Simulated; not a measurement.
# Calculated ⁴¹K nuclear quadrupole resonance for KSi2HO5

Cell: a Materials Project structure (computed, not necessarily an observed phase), taken as it stands.

Space group Pna2_1 (No. 33); a = 12.6501, b = 4.8730, c = 8.3365 Å.

| site | Wyckoff | site symmetry | x | y | z |
| --- | --- | --- | --- | --- | --- |
| K | 4a | 1 | 0.5415 | 0.9610 | 0.2504 |
| Si5 | 4a | 1 | 0.6927 | 0.4699 | 0.5644 |
| Si6 | 4a | 1 | 0.1831 | 0.0325 | 0.9405 |
| H | 4a | 1 | 0.0141 | 0.0256 | 0.5010 |
| O17 | 4a | 1 | 0.8109 | 0.0692 | 0.2520 |
| O21 | 4a | 1 | 0.7887 | 0.2459 | 0.5459 |
| O22 | 4a | 1 | 0.2815 | 0.2535 | 0.9590 |
| O29 | 4a | 1 | 0.5814 | 0.3355 | 0.5068 |
| O30 | 4a | 1 | 0.0709 | 0.1540 | 0.9931 |

One atom of each set is listed.

Level of theory: DFT, PBE, plane waves and PAW, scalar-relativistic, 420 eV cutoff, Γ-centred 2×5×3 k-points, Fermi–Dirac smearing 0.02 eV.

⁴¹K: I = 3/2, Q = 73.40 mb (year-2017 value). Static lattice, zero field.

**Question.** At which frequencies do the ⁴¹K NQR lines lie?

**Answer.** For I = 3/2 there is one line, ν = (|C_Q|/2)(1 + η²/3)^½.

```tsv
site	atoms	V_zz (10²¹ V/m²)	C_Q (MHz)	η	line frequencies (MHz)
K	4	1.73	3.07	0.99	1.77
```

**Question.** And for ³⁹K (I = 3/2, Q = 60.30 mb) on K?

**Answer.** C_Q scales with Q to 2.52 MHz, with lines at 1.45 MHz.

The run took 2.6 min of wall time (2.6 min of CPU time) and 1.1 GiB at its peak, on 1 thread of Arm Neoverse V2 (aarch64; 8 cores open to the job, memory cap 2.5 GiB, no GPU), a shared host with a load of 0.4 a core.
